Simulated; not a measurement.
Sr2YReO6, all-electron reference calculation

Cell: Sr2YReO6 from a published crystal structure, strained and with its atoms moved at random (from COD 1534232).

Theory: DFT, PBE, all-electron full-potential LAPW, scalar-relativistic, point nucleus (development build). Sampling: 2×2×2 (shift 0.5, 0.5, 0.5 mesh steps) mesh with 0.15 eV Fermi–Dirac smearing (a coarse mesh, not converged over the zone). For a metal, stress, forces and moments on so few k-points can be far from the converged ones. No spin polarisation.

Extended XYZ with forces in eV/Å (energy in eV, pressure in GPa):

```xyz
10
Lattice="-0.0086 4.2609 4.0483 3.9747 -0.0078 4.0475 3.9975 4.2828 -0.0306" Properties=species:S:1:pos:R:3:forces:R:3 pbc="T T T" free_energy=-731687.0676 pressure=7.52
Re    4.5274    3.9129    0.9153   -2.4575    0.0792   -2.1082
O     6.5140    8.2375    5.0134   -8.8086   -0.1358   -0.4658
O     8.4396    6.0978    5.0974    0.1194   -4.2546   -0.4369
O    10.4628    8.2017    4.7849    3.9734    0.3047    0.6265
O     8.3775   10.3623    4.7782    0.6961    2.8425    0.2014
O     8.4452    8.0050    2.7708   -0.2911   -0.0480   -1.9336
O     8.3866    8.1008    6.9214    1.2450    0.8124    4.8353
Y     8.3634    8.1994    4.8772    5.9775    0.5510   -0.2228
Sr    6.4824    6.3273    2.9597   -0.4482   -0.8947   -0.4145
Sr   10.4953   10.2172    6.9391   -0.0062    0.7434   -0.0815
```

Stress tensor (GPa, compression positive):
```
18.07 -0.85 -1.71
-0.85 -2.47 -1.08
-1.71 -1.08  6.94
```
